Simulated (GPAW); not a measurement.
## ScAs: single point with PBE

The system is ScAs.

```xyz
2
Lattice="0.0000 2.7320 2.7320 2.7320 0.0000 2.7320 2.7320 2.7320 0.0000" Properties=species:S:1:pos:R:3 pbc="T T T"
As    2.7320    2.7320    2.7320
Sc    0.0000    0.0000    0.0000
```

| Quantity | Value |
| --- | --- |
| Program | GPAW 26.7.0 |
| Task | single point |
| Functional | PBE |
| Potentials or basis | GPAW PAW data sets (gpaw-data 1.2.1) |
| Cutoff | 600 eV |
| Basis | pw |
| k mesh | 8 × 8 × 8 |
| Occupations | gaussian, width 0.018 eV |
| Spin | no spin polarisation |

```json
{
  "Pressure": "0.9 GPa",
  "Band gap on the k mesh": "none (metal or under the smearing width)"
}
```

Levels at points of the mesh, in eV from the Fermi level:
| k point | band 4 | band 5 | band 6 | band 7 | band 8 | band 9 | band 10 | band 11 | band 12 | band 13 |
| --- | --- | --- | --- | --- | --- | --- | --- | --- | --- | --- |
| (0.00, 0.00, 0.00) | -28.15 | -11.59 | 0.97 | 0.97 | 0.97 | 1.04 | 1.04 | 1.04 | 1.46 | 1.46 |
| (0.50, 0.50, 0.00) | -28.18 | -10.04 | -3.67 | -0.91 | -0.91 | -0.50 | 2.12 | 2.96 | 2.96 | 3.49 |
| (0.50, 0.50, 0.50) | -28.16 | -9.92 | -4.81 | -1.90 | -1.90 | 2.55 | 2.55 | 2.99 | 4.18 | 6.17 |

Run time: 14 s on 1 thread of Arm Neoverse V2 (shared host), peak memory 0.16 GiB.
